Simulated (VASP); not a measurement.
A run of VASP 6.6.1:

Contents of INCAR:

```
PREC = Accurate ; ENCUT = 520
EDIFF = 1E-6 ; ISMEAR = 0
SIGMA = 0.05 ; LREAL = F
LASPH = T ; NELM = 60
ALGO = Normal ; ISIF = 2
LWAVE = F ; LCHARG = F
GGA = CA ; NBANDS = 19
```

File KPOINTS:

```
Automatic mesh
0
Gamma
  8 8 8
```

The input POSCAR:

```
ZrO2
1.0
    0.0000000000      2.5350000000      2.6617500000
    2.5350000000      0.0000000000      2.6617500000
    2.5350000000      2.5350000000      0.0000000000
Zr O
1 2
Direct
    0.0000000000      0.0000000000      0.0000000000
    0.2500000000      0.2500000000      0.2500000000
    0.7500000000      0.7500000000      0.7500000000
```

Potentials or basis: VASP PAW LDA potentials, release 64 (Zr_sv, O).

Run with:

```sh
$ cat potpaw_LDA.64/Zr_sv/POTCAR potpaw_LDA.64/O/POTCAR > POTCAR
$ mpirun -np 1 vasp_std > vasp.out
```

Hardware: 1 thread of Intel(R) Xeon(R) 6975P-C (Granite Rapids), on a shared host.

Task: Estimate the wall time of this run.

Result: Run time: 15 s on 1 thread of Intel(R) Xeon(R) 6975P-C (Granite Rapids), with other jobs on the host, peak memory 0.16 GiB. Counts: scf iterations 13, k points 59.
